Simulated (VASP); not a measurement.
TaSe2:

```
CELL_PARAMETERS angstrom
3.50985 0.00000 0.00000
-1.75492 3.03962 0.00000
0.00000 0.00000 6.59960
ATOMIC_POSITIONS crystal
Ta 0.00000 0.00000 0.00000
Se 0.33333 0.66667 0.24661
Se 0.66667 0.33333 0.75339
```

The cell is a database's computed one.

```yaml
Program: VASP 6.6.1
Task: relaxation of cell and atoms
Functional: rev-vdW-DF2
Potentials_or_basis: VASP PAW PBE potentials, release 64 (Ta_pv, Se)
Cutoff: 600 eV
k_mesh: 9 × 9 × 4
Occupations: fermi-dirac, width 0.05 eV
Spin: no spin polarisation
```

At the start: pressure -0.1 GPa; volume 23.47 Å³/atom.

Problem. How do energy, volume and symmetry change on relaxing?

Solution. Over 15 steps the energy falls by 15.5 meV/atom and the volume is 21.78 Å³/atom (-7.2 %); space group P-3m1 (No. 164, to 0.05 Å).

The path:
```tsv
step	energy change (eV)	largest force (eV/Å)	pressure (GPa)	volume (Å³)
1	0.0000	0.3912	-0.14	70.41
2	-0.0135	0.0928	-1.20	70.19
3	-0.0144	0.0008	-1.54	70.12
4	-0.0220	0.0952	-0.41	68.86
5	-0.0228	0.1368	0.12	68.32
6	-0.0254	0.1247	0.09	68.09
7	-0.0324	0.0890	0.06	67.42
8	-0.0423	0.0163	0.10	66.06
9	-0.0363	0.1516	0.66	63.34
10	-0.0449	0.0022	0.33	65.24
11	-0.0450	0.0195	0.34	64.97
12	-0.0449	0.1076	-0.88	65.83
13	-0.0461	0.0624	-0.26	65.38
14	-0.0448	0.1354	0.60	65.21
15	-0.0464	0.0006	0.01	65.33
```

Final structure:
```
Ta Se
1.0
     3.46423    0.00000    0.00000
    -1.73211    3.00011    0.00000
     0.00000    0.00000    6.28590
Ta Se
1 2
Direct
  0.00000 0.00000 0.00000
  0.33333 0.66667 0.26575
  0.66667 0.33333 0.73425
```

Caveat: the PAW data sets were made with another functional, which shifts forces and pressure a little.

Time and hardware: the rev-vdW-DF2 cell relaxation behind this (3 atoms in its input) took 9.8 min (wall time) on one MPI rank of Intel Xeon 6975P-C (Granite Rapids). Command: `mpirun -np 1 vasp_std > vasp.out`. The host was shared, so the time is rough.
